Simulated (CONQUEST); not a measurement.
Runs of CONQUEST 1.3 on Sn. It takes space group Fd-3m (No. 227, cubic). Conventional cell: a = 6.467 Å, b = 6.467 Å, c = 6.467 Å, α = 90.00°, β = 90.00°, γ = 90.00°. Around Sn (site symmetry -43m) lie 4 Sn at 2.80 Å. This isn't the form of Sn at room conditions, which is tetragonal (white tin).

```tsv
potentials or basis	cell	gap on the mesh (eV)	pressure (GPa)	largest force (eV/Å)
PseudoDojo NC PBE, SZ, grid cutoff 120 Ha	as given	none	6.1	-
PseudoDojo NC PBE, DZ, grid cutoff 120 Ha	as given	none	3.5	-
PseudoDojo NC PBE, SZP, grid cutoff 120 Ha	atoms moved at random, drawn with an rms of 0.05 Å	none	5.9	0.71
PseudoDojo NC PBE, SZP, grid cutoff 120 Ha	as given	none	(a)	-
PseudoDojo NC PBE, SZ, grid cutoff 120 Ha	atoms moved at random, drawn with an rms of 0.05 Å	0.22	6.1	0.79
PseudoDojo NC PBE, DZP, grid cutoff 120 Ha	atoms moved at random, drawn with an rms of 0.05 Å	none	3.8	0.60
PseudoDojo NC PBE, DZ, grid cutoff 120 Ha	atoms moved at random, drawn with an rms of 0.05 Å	none	3.5	0.59
PseudoDojo NC PBE, DZP, grid cutoff 120 Ha	as given	none	3.7	-
```

Alike in all rows: task single point; level PBE; no spin polarisation; k mesh 6 × 6 × 4; smearing fermi-dirac 0.05 eV.

**Question.** Fill in the values left out.

**Answer.** (a) 5.8.

Caveats: the basis of atomic orbitals isn't converged, which shifts pressures, moduli and gaps; the atomic basis is small (some runs); the run breaks the cell's symmetry a little (some runs); the box holds several primitive cells, so bands are folded and the points are those of the box's own zone (some runs); spin-orbit coupling is left out, which moves the levels of the heavy elements (some runs).

A k mesh can miss the band edges, and the runs leave out spin-orbit coupling on Sn.

A gap of «none» marks a metal or a gap under the smearing width.

Cost: 8 timed runs behind this (PBE single point) needed 14 to 46 s of wall time each (median 29 s), on one thread of Intel Xeon Platinum 8488C (Sapphire Rapids). Launch command: `Conquest`. The hosts were shared with other jobs, which can slow a run.
